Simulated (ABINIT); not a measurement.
TlCl:

```xyz
2
Lattice="3.8340 0.0000 0.0000 0.0000 3.8340 0.0000 0.0000 0.0000 3.8340" Properties=species:S:1:pos:R:3 pbc="T T T"
Tl    0.0000    0.0000    0.0000
Cl    1.9170    1.9170    1.9170
```

Base run:

- Program: ABINIT 10.8.3 (patched build)
- Functional: PBEsol
- Potentials or basis: SPMS NC PBE v1.0
- Cutoff: 490 eV
- k mesh: 6 × 6 × 6
- Occupations: fixed
- Spin: no spin polarisation

Its results: band gap on the k mesh 1.92 eV, direct; pressure -1.5 GPa.

Question: The run is repeated on the same cell with these changes: functional from PBEsol to PBE. What comes out?

Answer: Band gap on the k mesh 2.08 eV, direct; pressure 1.1 GPa.

PBE binds less tightly than PBEsol, so the same cell stands under more pressure.

Caveats: spin-orbit coupling is left out, which as a rule narrows the gap of such compounds by several tenths of an eV; the potentials were made for another functional, which shifts forces and pressure (some runs).

A k mesh can miss the band edges.

Wall times with 2 atoms in the input: PBE single point, 2.4 s; PBEsol single point, 2.5 s. They ran on 8 MPI ranks of Arm Neoverse V1. Launch command: `mpirun --bind-to none -np 8 abinit run.abi > log 2>&1`. The times give a sense of scale, and aren't a controlled comparison. The hosts were shared, so the times are rough.
